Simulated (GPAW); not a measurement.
HgF2:

```
CELL_PARAMETERS angstrom
0.00000 2.77000 2.77000
2.77000 0.00000 2.77000
2.77000 2.77000 0.00000
ATOMIC_POSITIONS crystal
Hg 0.00000 0.00000 0.00000
F 0.75000 0.75000 0.75000
F 0.25000 0.25000 0.25000
```

Base run:

| Item | Value |
| --- | --- |
| Program | GPAW 26.7.0 |
| Functional | r2SCAN |
| Potentials or basis | GPAW PAW data sets (gpaw-data 1.2.1) |
| Cutoff | 800 eV |
| Basis | pw |
| k mesh | 8 × 8 × 8 |
| Occupations | fermi-dirac, width 0.05 eV |
| Spin | no spin polarisation |

Its results: band gap on the k mesh 1.68 eV, direct.

**Question.** The run is repeated on the same cell with these changes: functional from r2SCAN to HSE06; cutoff from 800 eV to 600 eV; k mesh from 8 × 8 × 8 to 6 × 6 × 6. What comes out?

**Answer.** Band gap on the k mesh 2.95 eV, direct.

Several settings changed at once, so the effect can't be laid on one alone.

Caveats: spin-orbit coupling is left out, which moves the levels of the heavy elements.

Not every run made on this cell is shown here.

Wall time of the runs with 3 atoms in the input: r2SCAN band structure, 3.3 min on one thread of Arm Neoverse V2; HSE06 single point, 49 min on 8 MPI ranks of AMD EPYC 9R45 (Zen 5). The times give a sense of scale, and aren't a controlled comparison. The hosts were shared, so the times are rough.
